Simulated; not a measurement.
The system is BiClO.

```
Bi Cl O
1.0
     3.88551    0.00000    0.00000
     0.00000    3.88551    0.00000
     0.00000    0.00000    7.34890
Bi Cl O
2 2 2
Cartesian
  0.0000 1.9428 4.9308
  1.9428 0.0000 2.4181
  1.9428 0.0000 6.2671
  0.0000 1.9428 1.0818
  1.9428 1.9428 3.6745
  0.0000 0.0000 3.6745
```

| Item | Value |
| --- | --- |
| Program | unnamed code |
| Task | relaxation of cell and atoms |
| Functional | RPBE |
| Dispersion | D4 |
| Potentials or basis | built-in PAW |
| Cutoff | 420 eV (not typed: the program's choice for these potentials) |
| k mesh | 7 × 7 × 4 |
| Occupations | fermi-dirac, width 0.05 eV |
| Spin | no spin polarisation |

At the start: volume 18.49 Å³/atom.

Problem. Where does the relaxation end?

Solution. It ends after 8 steps and the volume is 18.54 Å³/atom (+0.3 %); space group P4/nmm (No. 129, to 0.05 Å).

Step by step:
```
step  energy change (eV)  largest force (eV/Å)  volume (Å³)
   1              0.0000                0.3964       110.95
   2             -0.0061                0.3417       112.21
   3             -0.0131                0.0396       112.01
   4             -0.0149                0.0126       111.42
   5             -0.0151                0.0029       111.33
   6             -0.0158                0.0030       111.33
   7             -0.0160                0.0016       111.25
   8             -0.0159                0.0015       111.25
```

Final structure:
```xyz
6
Lattice="3.9160 0.0000 0.0000 0.0000 3.9160 0.0000 0.0000 0.0000 7.2543" Properties=species:S:1:pos:R:3 pbc="T T T"
Bi    0.0000    1.9580    4.8939
Bi    1.9580    0.0000    2.3605
Cl    1.9580    0.0000    6.2057
Cl    0.0000    1.9580    1.0486
O     1.9580    1.9580    3.6272
O     0.0000    0.0000    3.6272
```

The cell as given is a measured one (18.49 Å³/atom); RPBE+D4 puts the equilibrium volume +0.3 % from it, thermal expansion not counted.

Caveat: the plane-wave basis is chosen anew once the cell has moved, so the energies of steps on either side of that aren't comparable; the PAW data sets come from PBE, with cores solved anew for the run's functional, which leaves a small shift of forces and pressure.

The RPBE+D4 cell relaxation behind this (6 atoms in its input) needed 9.7 s of wall time on 2 threads of AMD EPYC 9R45 (Zen 5), with a peak memory of 0.49 GiB. Command: `dft run input.yaml --threads 2 --pin off --max-ram 5632MiB --backend cpu --events-out ev --progress --plain --runs-dir out`. The host was shared with other jobs. The program was a development build.
